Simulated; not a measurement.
The calculation used an electronic-structure code, DFT PBE, scalar-relativistic, plane waves, PAW. All cells share a 420 eV cutoff and Γ-centred k meshes spaced at most about 0.3 Å⁻¹ (about 0.25 or finer for metals, 2π included). No spin polarisation.

All energies are static (0 K, no zero-point motion).

Question: Which of these relaxed structures of BW is the lowest in energy?
1. Space group P-6m2 (No. 187), hexagonal, a = 2.970 Å, c = 3.018 Å. B has 6 W at 2.28 Å; W has 6 B at 2.28 Å and 8 W at 2.97–3.02 Å.
2. Space group P6_3/mmc (No. 194), hexagonal, a = 3.313 Å, c = 4.718 Å. B is surrounded by 6 W at 2.25 Å and 2 B at 2.36 Å; W has 6 B at 2.25 Å.

Answer: 2. The other, cell 1, lies 187 meV/atom higher. Forms: cell 2 anti-nickel arsenide type, P6_3/mmc; cell 1 tungsten carbide type, P-6m2. Counting B atoms around W (those within 1.25 times the shortest such distance or 1.15 times the sum of covalent radii): cell 2 has W 6; cell 1 has W 6. Both come from invented guesses. The lowest form computed isn't among them: it has space group I4_1/amd (No. 141), 10.5 Å³/atom, is reached from a cell as deposited in COD and lies 269 meV/atom below the best shown.

These runs have no spin–orbit coupling, which can matter for W. Cells relaxed within their symmetry can be saddle points. Some candidate types were left out of the draw beforehand, so a known form may be missing.
